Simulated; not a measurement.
# ZrB (Fm-3m): further runs, part 2 of 2

The steps go on from the part before.

## 4. Band structure, PBEsol

input.yaml reads:

```yaml
crystal:
  lattice:
    - [0.0, 2.325, 2.325]
    - [2.325, 0.0, 2.325]
    - [2.325, 2.325, 0.0]
  atoms:
    - { symbol: Zr, position: [0.0, 0.0, 0.0] }
    - { symbol: B, position: [0.5, 0.5, 0.5] }
kpoints:
  mp_grid: { grid: [10, 10, 10] }
  band_path:
    path:
      - [0.0, 0.0, 0.0]
      - [0.5, 0.0, 0.5]
      - [0.5, 0.25, 0.75]
      - [0.375, 0.375, 0.75]
      - [0.0, 0.0, 0.0]
      - [0.5, 0.5, 0.5]
      - [0.625, 0.25, 0.625]
      - [0.5, 0.25, 0.75]
    npoints: 10
scf:
  occupations: { method: fermi_dirac, width: 0.05 }
hamiltonian:
  xc: pbesol
  pseudopotentials: { kind: all_electron, lapw: { basis_error: 0.001 } }
output:
  forces: true
  stress: true
  eigenvalues: true
```

Potentials or basis: all-electron LAPW, scalar-relativistic.

Launch:

```sh
$ dft run input.yaml --threads 1 --pin off --max-ram 3072MiB --backend cpu --events-out ev --progress --plain --runs-dir out
```

Log:

```text
Warning: RAYON_NUM_THREADS=1 ignored (pool sized by the plan → 1); use --threads N
LAPW: plane waves up to 8.021 Å⁻¹, error target 1.0e-3 eV per atom; small_component_spin mean_spin; B in spheres of 0.981 Å, 5 of its electrons in bands, Dirac shells []; Zr in spheres of 1.344 Å, 30 of its electrons in bands, Dirac shells [] (how accurate: hamiltonian.pseudopotentials.lapw.basis_error, Limitations)
Engine: dft, aarch64-unknown-linux-gnu
Pseudopotentials: kind: all_electron
Pseudopotential: Zr, LAPW, valence charge 30, lapw/all_electron/scalar/gaussian/Zr, Koelling and Harmon's equation, gaussian nucleus
Pseudopotential: B, LAPW, valence charge 5, lapw/all_electron/scalar/gaussian/B, Koelling and Harmon's equation, gaussian nucleus
Functional definition: PBEsol
  exchange = pbesol_x
  correlation = pbesol_c
Crystal: 2 atoms, lattice volume = 25.136 Å³
Basis set: ecut = 245.14920259864434 eV, 229 PW (Γ), exchange–correlation at level 2
Bands: 22, of which v1, the nominal top of the filled ones, is band 18 counted from 1 (17 counted from 0)
Symmetry: 48 space group operations
Space group: Fm-3m (ITA 225), of the structure as read, at distance tolerance 2.9e-5 Å
k-points: 47 of 1000
Non-local potential: Zr, projectors of the file, none
Non-local potential: B, projectors of the file, none
Initial density: superposition of atomic densities (chi_scale 0.1, normalization cell, long waves kept (reshape's long-wave potential 0.00 eV rms))
Initial wavefunctions: plane waves of lowest kinetic energy (no species holds an atomic orbital)
Functional: x = pbesol(κ = 0.804, μ = 0.12345679012345678), c = pbesol(β = 0.046)
iter 1 solved again at ethr=5.20e-3 eV; its pass at ethr=1.00e-1 eV (dr2=1.82e0 eV) is discarded
SCF iter   1: F=—  HF=-98546.115861 eV  |F-HF|=—  |Δ(HF+E_count)|=         —  Δρ=7.14e-2  dr2=1.82e0  ethr=5.20e-3  ⟨swp⟩=2.0  Hψ=6673  notcnv=0
preconditioner: auto → Kerker (q_TF=auto, 2.883 Å⁻¹)  [metal: Δε(μ)=0.145 eV  Ē_g=18.190 eV  σ=0.050 eV  W_gap=0.47  n_scr=14 (ndim 8)  ℏωp=26.7 eV  f_vac=0.000  D(μ)=1.19/eV (n_scr^D=14)]
SCF iter   2: F=—  HF=-98545.442593 eV  |F-HF|=—  |Δ(HF+E_count)|=   6.73e-1  Δρ=2.69e-2  dr2=2.65e-1  ethr=5.20e-3  ⟨swp⟩=2.8  Hψ=2875  notcnv=0
SCF iter   3: F=—  HF=-98545.394728 eV  |F-HF|=—  |Δ(HF+E_count)|=   4.79e-2  Δρ=1.38e-2  dr2=7.09e-2  ethr=7.57e-4  ⟨swp⟩=2.0  Hψ=3182  notcnv=0
iter 4 solved again at ethr=1.98e-6 eV; its pass at ethr=2.03e-4 eV (dr2=6.94e-4 eV) is discarded
SCF iter   4: F=—  HF=-98545.387435 eV  |F-HF|=—  |Δ(HF+E_count)|=         —  Δρ=1.88e-3  dr2=6.96e-4  ethr=1.98e-6  ⟨swp⟩=2.1  Hψ=5255  notcnv=0
the basis was enlarged: its passes take 141.0 KiB over the memory plan, 1 of 1 planned eigensolver slots
SCF iter   5: F=—  HF=-98545.386468 eV  |F-HF|=—  |Δ(HF+E_count)|=   9.66e-4  Δρ=1.06e-3  dr2=2.79e-4  ethr=1.98e-6  ⟨swp⟩=2.0  Hψ=2982  notcnv=0
SCF iter   6: F=—  HF=-98545.386451 eV  |F-HF|=—  |Δ(HF+E_count)|=   1.78e-5  Δρ=3.80e-4  dr2=5.00e-5  ethr=7.98e-7  ⟨swp⟩=2.0  Hψ=2982  notcnv=0
SCF iter   7: F=—  HF=-98545.386445 eV  |F-HF|=—  |Δ(HF+E_count)|=   6.09e-6  Δρ=5.31e-5  dr2=6.04e-7  ethr=1.43e-7  ⟨swp⟩=2.0  Hψ=2982  notcnv=0
SCF iter   8: F=—  HF=-98545.386444 eV  |F-HF|=—  |Δ(HF+E_count)|=   9.07e-8  Δρ=1.99e-5  dr2=1.14e-7  ethr=1.73e-9  ⟨swp⟩=2.0  Hψ=2982  notcnv=0
SCF iter   9: F=-98545.386444 eV  HF=-98545.386444 eV  |F-HF|=7.28e-10  |Δ(HF+E_count)|=   3.17e-8  Δρ=2.40e-6  dr2=8.82e-10  ethr=3.26e-10  ⟨swp⟩=2.8  Hψ=3065  notcnv=0
SCF 1 converged in 9 iterations: F = -98545.386444 eV  dr2 = 8.82e-10
NSCF: frozen V_eff on 71 k-points
SCF converged after 9 iterations
Free energy (F): -98545.386444 eV
Harris-Foulkes:  -98545.386444 eV  (|F-HF|=7.28e-10)
Internal energy: -98545.378321 eV  (E = F + TS)
E sigma→0 (E₀):  -98545.382382 eV
Entropy (-TS):   -0.008124 eV (-4.062 meV/atom)
Fermi energy:    16.167798 eV
--- Per-component energies (eV) ---
  E_band       = -4342.612876
  E_kinetic    = 101767.427674
  E_xc         = -3165.509205
  E_electrostatic = -197147.296790  (all electrons and nuclei)
  E_smearing   = -0.008124  (= −TS)
  E_closure    = 0.000000  (closes the sum)
  E_atoms      = -98529.939280  (free atoms, spherical and without spin; not in F)
  Σ components = -98545.386444   (vs F -98545.386444, Δ=0.00e0)
  Basis errors (estimates in eV, not in F): energy 3.8e-4 per atom: plane waves 3.5e-4 (1.9e-4 summed), levels above the bands 1.5e-36, relativity 7.4e-9, radial functions 3.3e-5, core shells 1.3e-12; eigenvalues (radial functions only) 3.9e-6; not estimated: angular momenta, meshes, grids; target (lapw.basis_error) 1.0e-3; muffin-tin radii B 0.981 Å, Zr 1.344 Å
--- Forces (eV/Å), atoms counted from 1 ---
  atom   1  Zr    -0.00000000     0.00000000    -0.00000000
  atom   2  B      0.00000000    -0.00000000     0.00000000
  max |Σ_I F_I| component: 2.66e-30 eV/Å
--- Stress (GPa, compression-positive) ---
       29.212432       0.000000      -0.000000
        0.000000      29.212432       0.000000
       -0.000000       0.000000      29.212432
  P = ⅓ Tr σ = 29.2124 GPa (292.124 kbar)
--- Band table (eV; the first three rows and the last of 47) ---
  k-point 0: bands = ["-379.6031", "-292.7325", "-292.7325", "-292.7325", "-154.2452", "-150.1650", "-150.1650", "-150.1650", "-150.1514", "-150.1514", "-30.4773", "-8.2513", "-8.2513", "-8.2513", "7.8620", "18.0678", "18.0678", "18.0678", "19.8734", "19.8734", "20.0158", "20.0158"]
  k-point 1: bands = ["-379.6031", "-292.7325", "-292.7325", "-292.7325", "-154.2452", "-150.1650", "-150.1650", "-150.1650", "-150.1514", "-150.1514", "-30.4658", "-8.3510", "-8.2605", "-8.2605", "8.1360", "17.3095", "17.7847", "17.7847", "18.7628", "18.7628", "20.3795", "21.9491"]
  k-point 2: bands = ["-379.6031", "-292.7325", "-292.7325", "-292.7325", "-154.2452", "-150.1650", "-150.1650", "-150.1650", "-150.1514", "-150.1514", "-30.4354", "-8.6040", "-8.2845", "-8.2845", "8.8891", "15.9714", "16.5807", "16.5807", "19.2668", "19.2668", "20.8441", "24.2053"]
  k-point 46: bands = ["-379.6031", "-292.7325", "-292.7325", "-292.7325", "-154.2452", "-150.1650", "-150.1650", "-150.1650", "-150.1514", "-150.1514", "-30.3138", "-8.9430", "-8.7779", "-8.5987", "10.5905", "15.0799", "15.3631", "15.4868", "20.6083", "22.0784", "23.1239", "24.3294"]
```

bands.tsv:

```text
# k_distance	band_0	band_1	band_2	band_3	band_4	band_5	band_6	band_7	band_8	band_9	band_10	band_11	band_12	band_13	band_14	band_15	band_16	band_17	band_18	band_19	band_20	band_21
[... 18 lines left out ...]
0.675611	-395.770885	-308.900251	-308.900251	-308.900251	-170.413001	-166.332767	-166.332765	-166.332765	-166.319185	-166.319184	-46.564053	-24.878593	-24.588912	-24.588912	-6.583935	-1.632554	0.064700	1.552717	1.552717	4.505880	6.710836	6.710836
[... 63 lines left out ...]
6.365352	-395.770885	-308.900251	-308.900251	-308.900251	-170.413001	-166.332765	-166.332765	-166.332764	-166.319185	-166.319184	-46.481695	-25.049074	-25.009426	-24.765504	-5.452418	-1.100540	-0.931199	-0.853612	5.007197	5.386956	6.963761	8.361844
6.413125	-395.770885	-308.900251	-308.900251	-308.900251	-170.412996	-166.332765	-166.332765	-166.332764	-166.319185	-166.319184	-46.481577	-25.028813	-25.028813	-24.767616	-5.447879	-0.968249	-0.968249	-0.961224	5.207578	5.207578	6.957293	8.350886
```

Run time: 12 s. Hardware: 1 thread of Arm Neoverse V1, shared host; peak memory 0.24 GiB.

What came out:

```yaml
Free_energy: -98545.3864 eV
Pressure: 29.2 GPa
Band_gap_along_the_path: none (metal or under the smearing width)
```

Levels at the corners of the path, in eV from the Fermi level:
```csv
point,band 14,band 15,band 16,band 17,band 18,band 19,band 20,band 21,band 22
Γ,-24.42,-8.31,1.90,1.90,1.90,3.71,3.71,3.85,3.85
X,-24.76,-6.46,-1.15,-0.28,2.57,2.57,5.50,6.95,6.95
W,-24.77,-5.45,-0.97,-0.97,-0.96,5.21,5.21,6.96,8.35
K,-24.67,-5.62,-1.75,-0.70,0.30,3.21,6.05,7.30,9.28
Γ,-24.42,-8.31,1.90,1.90,1.90,3.71,3.71,3.85,3.85
L,-24.51,-4.21,-3.54,-1.41,-1.41,5.78,5.78,7.38,8.24
U,-24.67,-5.62,-1.75,-0.70,0.30,3.21,6.05,7.30,9.28
W,-24.77,-5.45,-0.97,-0.97,-0.96,5.21,5.21,6.96,8.35
```

Caveat: the pressure on the cell as given is tens of GPa.

## 5. Overview

```tsv
level	pressure (GPa)
PBE	34.7
LDA	25.1
PBEsol	29.2
```

Alike in all rows: task band structure; potentials or basis all-electron LAPW, scalar-relativistic; no spin polarisation; cell as given; k mesh 10 × 10 × 10; cutoff (eV) 245; smearing fermi-dirac 0.05 eV; basis error allowed 0.001 eV/atom.

The pressure there spans 25.1 GPa (LDA) to 34.7 GPa (PBE); a positive pressure means that this level wants a larger cell, a negative one a smaller.

Caveats: the pressure on the cell as given is tens of GPa (some runs).

Compare energies only between runs with the same functional and basis.
